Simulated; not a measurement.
# HgS: equation of state with PBE0

The system is HgS.

```
Hg S
1.0
     0.00000    2.92585    2.92585
     2.92585    0.00000    2.92585
     2.92585    2.92585    0.00000
Hg S
1 1
Direct
  0.00000 0.00000 0.00000
  0.75000 0.75000 0.75000
```

Measurements of this composition are mostly on another form, of space group No. 152.

```
Program             : unnamed code
Task                : equation of state
Functional          : PBE0
Potentials or basis : built-in PAW
Cutoff              : 420 eV
Density cutoff      : 1680 eV
k mesh              : 6 × 6 × 6
Occupations         : fermi-dirac, width 0.05 eV
Spin                : no spin polarisation
```

| Property | Result |
| --- | --- |
| Equilibrium volume | 25.93 Å³/atom |
| Bulk modulus | 60 GPa |
| Pressure derivative of the bulk modulus | 4.8 |

Energy against volume, from the lowest point:
| volume (Å³/atom) | energy (meV/atom) |
| --- | --- |
| 23.544 | 49.32 |
| 24.045 | 29.50 |
| 24.546 | 15.20 |
| 25.047 | 5.87 |
| 25.548 | 0.95 |
| 26.049 | 0.00 |
| 26.550 | 2.58 |

All runs of the series together: 92 s on 2 threads of AMD EPYC 7R13 Processor (Zen 3) (shared host).

Caveat: the PAW data sets were made with another functional, which shifts forces and pressure a little. The run has no spin-orbit coupling, so splittings on Hg are missing.
